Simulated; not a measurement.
# ZrSe2 (P-3m1): from strained cells to moduli

```
Zr Se
1.0
     3.80922    0.00000    0.00000
    -1.90461    3.29888    0.00000
     0.00000    0.00000    6.41607
Zr Se
1 2
Direct
  0.00000 0.00000 0.00000
  0.33333 0.66667 0.24349
  0.66667 0.33333 0.75651
```

Unless marked otherwise, the numbers come from r²SCAN, all-electron LAPW, scalar-relativistic. k mesh 8×8×4, fixed occupations, basis error target 1 meV/atom. The cell was relaxed by PAW under this functional, which moved its volume by +4 % from the database entry's.

The cell is trigonal and carries a residual pressure of 0.04 GPa at this level. Each strain component that symmetry leaves independent is applied at ±0.003, the ions relax wherever a strain frees them, and the stress (tension positive, GPa) is read. Shears are engineering strains, γ = 2ε.

```tsv
strain	size	σxx	σyy	σzz	σyz	σxz	σxy
xx	-0.003	-0.3892	-0.1190	-0.0193	0.0046	0.0000	0.0000
xx	+0.003	0.2798	0.0151	0.0047	-0.0045	0.0000	0.0000
zz	-0.003	-0.0643	-0.0643	-0.0655	0.0000	0.0000	0.0000
zz	+0.003	-0.0400	-0.0400	0.0474	0.0000	0.0000	0.0000
yz	-0.003	-0.0472	-0.0563	-0.0076	-0.0178	0.0000	0.0000
yz	+0.003	-0.0563	-0.0471	-0.0076	0.0175	0.0000	0.0000
```

A central difference gives one constant, for example C11 ≈ (0.2798 − (-0.3892))/(0.006) = 111.5 GPa; the program then imposes the crystal's symmetry on the whole matrix.

**Question.** What are the independent elastic constants?

**Answer.** C11 = 111.5, C12 = 22.4, C13 = 4.0, C14 = -1.5, C33 = 18.8, C44 = 5.9 GPa.

**Question.** Is the crystal stable against homogeneous strain?

**Answer.** The least eigenvalue of the 6×6 matrix is 5.8 GPa, so yes.

**Question.** What moduli does a random aggregate of grains have?

**Answer.** Voigt and Reuss bounds: B from 16.0 to 33.6 and G from 10.7 to 25.4 GPa; their means are B = 24.8 and G = 18.0 GPa. Then E = 9BG/(3B + G) = 43.5 GPa, ν = (3B − 2G)/(6B + 2G) = 0.208 and B/G = 1.38, on the brittle side of Pugh's 1.75 (a rule of thumb, made for metals; it doesn't predict ductility here).

**Question.** With the density of 5.132 g/cm³, how fast does sound travel, and what Debye temperature follows?

**Answer.** 

```csv
direction,slow (m/s),middle (m/s),fast (m/s)
x,1065,2949,4661
y,1069,2947,4662
z,1071,1071,1915
```

The mean of v⁻³ over directions and branches gives v_m = 1688 m/s and θ_D = (ħ/k_B) v_m (6π²n)^(1/3) = 168 K, n being atoms per volume. Young's modulus spans 16 to 107 GPa over directions, and the universal anisotropy index is 8.01.

**Question.** How far do the constants move if PAW replaces LAPW in the same cell?

**Answer.** 

```tsv
constant	LAPW (GPa)	PAW (GPa)	difference
C11	111.5	111.4	-0.1
C12	22.4	22.4	0.0
C13	4.0	4.1	0.1
C14	-1.5	-1.5	0.0
C33	18.8	18.7	-0.1
C44	5.9	5.8	-0.1
```

**Question.** How far do the constants move if all-electron PAW (datasets made for the crystal) replaces LAPW in the same cell?

**Answer.** 

```json
{"constant": "C11", "LAPW (GPa)": "111.5", "all-electron PAW (datasets made for the crystal) (GPa)": "111.4", "difference": "-0.1"}
{"constant": "C12", "LAPW (GPa)": "22.4", "all-electron PAW (datasets made for the crystal) (GPa)": "22.4", "difference": "0.0"}
{"constant": "C13", "LAPW (GPa)": "4.0", "all-electron PAW (datasets made for the crystal) (GPa)": "4.1", "difference": "0.1"}
{"constant": "C14", "LAPW (GPa)": "-1.5", "all-electron PAW (datasets made for the crystal) (GPa)": "-1.5", "difference": "0.0"}
{"constant": "C33", "LAPW (GPa)": "18.8", "all-electron PAW (datasets made for the crystal) (GPa)": "18.7", "difference": "-0.1"}
{"constant": "C44", "LAPW (GPa)": "5.9", "all-electron PAW (datasets made for the crystal) (GPa)": "5.8", "difference": "-0.1"}
```

**Question.** How do the constants change if the ions are clamped to the homogeneous strain?

**Answer.** Clamped values, with the change against relaxed ions: C11 = 146.1 (+34.6), C12 = 45.3 (+23.0), C13 = 54.8 (+50.8), C14 = -19.7 (-18.2), C33 = 108.5 (+89.6), C44 = 63.0 (+57.1) GPa.

Keep in mind: no dispersion correction, so the spacing and stiffness between layers or molecules are poor; the frozen-core PAW files of the compared runs were fitted under PBE, their cores solved anew for this functional.

Cost: 4 timed runs behind this (r2SCAN elastic-constant; inputs of 3 atoms) took 3.6 to 14 min of wall time each, on 2 threads of Arm Neoverse V1. Launch command: `dft run input.yaml --threads 2 --pin off --max-ram 5120MiB --backend cpu --events-out ev --progress --plain --runs-dir out`. The hosts were shared with other jobs. The program was a development build.
